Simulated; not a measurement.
Bands of LaGeAu

```yaml
crystal:
  lattice:
    - [4.46200, 0.00000, 0.00000]
    - [-2.23100, 3.86421, 0.00000]
    - [0.00000, 0.00000, 8.16050]
  atoms:
    - { symbol: La, position: [0.00000, 0.00000, 0.00960] }
    - { symbol: La, position: [0.00000, 0.00000, 0.50960] }
    - { symbol: Ge, position: [0.33333, 0.66667, 0.77730] }
    - { symbol: Ge, position: [0.66667, 0.33333, 0.27730] }
    - { symbol: Au, position: [0.33333, 0.66667, 0.25000] }
    - { symbol: Au, position: [0.66667, 0.33333, 0.75000] }
```

Atom numbers follow the list: La1, La2, Ge3, Ge4, Au5, Au6.

The conventional cell has a = 4.462 Å, b = 4.462 Å, c = 8.161 Å, α = 90.00°, β = 90.00°, γ = 120.00°. La (atom 1) is surrounded by 6 Ge at 3.20 to 3.38 Å and 6 Au at 3.24 to 3.34 Å. Around Ge (atom 3) lie 3 Au at 2.59 Å. Au (atom 5) is surrounded by 3 Ge at 2.59 Å.

The cell is COD entry 1510164, as deposited and not checked against the literature; nothing was relaxed.

Spin–orbit coupling is left out, though it moves levels of the heavy atoms by tenths of an eV or more.

Computed with an electronic-structure code, DFT, PBE, all-electron LAPW, scalar-relativistic.

Numerical set-up: a Γ-centred 9×9×5 k mesh, Fermi–Dirac smearing of 0.05 eV, basis error target 1 meV/atom, no spin polarisation.

Points in fractions of the reciprocal vectors of this cell: Γ (0, 0, 0), M (0.5, 0, 0), K (0.333, 0.333, 0), A (0, 0, 0.5), L (0.5, 0, 0.5), H (0.333, 0.333, 0.5). The path joins them by straight lines in the order Γ–M–K–Γ–A–L–H–A–L; legs that retrace an earlier one aren't tabulated. Energies are in eV from the Fermi level.

**Question.** Is there a gap?

**Answer.** None at this level of theory (metallic, semimetallic, or a small gap that the functional closes).

**Question.** List the levels between -14 and 2 eV at the symmetry points.

**Answer.** 
Γ: -10.09, -9.02, -6.04 (×2), -5.72 (×2), -5.17, -5.15 (×2), -4.78 (×2), -4.40, -3.82, -0.74 (×2), -0.34, 0.17 (×2), 0.61 (×2), 1.38, 1.43 (×2), 1.55, 1.68 (×2), 1.75, 1.84 (×2), 1.95 (×2)
M: -9.09, -8.58, -5.92, -5.44, -5.24, -5.19, -5.16, -4.99 (×2), -4.81 (×2), -4.70, -4.40, -3.91, -2.34, -1.46, -0.89, -0.80, -0.03, 0.20, 1.60, 1.65, 1.75 (×2), 1.80, 1.85, 1.89, 1.94, 1.96, 1.97, 1.98
K: -8.72 (×2), -5.68 (×2), -5.25, -5.15 (×2), -5.12, -5.00, -4.79, -4.57 (×2), -4.12 (×2), -3.38, -1.47, -1.09 (×2), 0.95 (×2), 1.45 (×2), 1.52, 1.74, 1.79, 1.79 (×2), 1.95 (×2), 1.97 (×2)
A: -9.57 (×2), -5.88 (×4), -5.04 (×2), -4.98 (×4), -1.93 (×2), -0.14 (×4), 0.16 (×2), 1.53 (×2), 1.64 (×4), 1.92 (×4)
L: -8.85 (×2), -5.55 (×2), -5.22 (×2), -5.17 (×2), -4.90 (×2), -4.59 (×2), -4.45 (×2), -1.69 (×2), -0.78 (×2), 0.19 (×2), 1.37 (×2), 1.79 (×2), 1.86 (×2), 1.90 (×4), 2.00 (×2)
H: -8.71 (×2), -5.74 (×2), -5.14 (×2), -5.06 (×2), -4.95 (×2), -4.60 (×2), -4.17 (×2), -2.48 (×2), -0.77 (×2), 0.23 (×2), 1.63 (×2), 1.65 (×2), 1.85 (×2), 1.88 (×2), 1.97 (×2), 1.99 (×2), 2.00 (×2)

The run behind this (6 atoms in its input) took 2.9 min (wall time) on 2 threads (processor not recorded). The program was a development build.
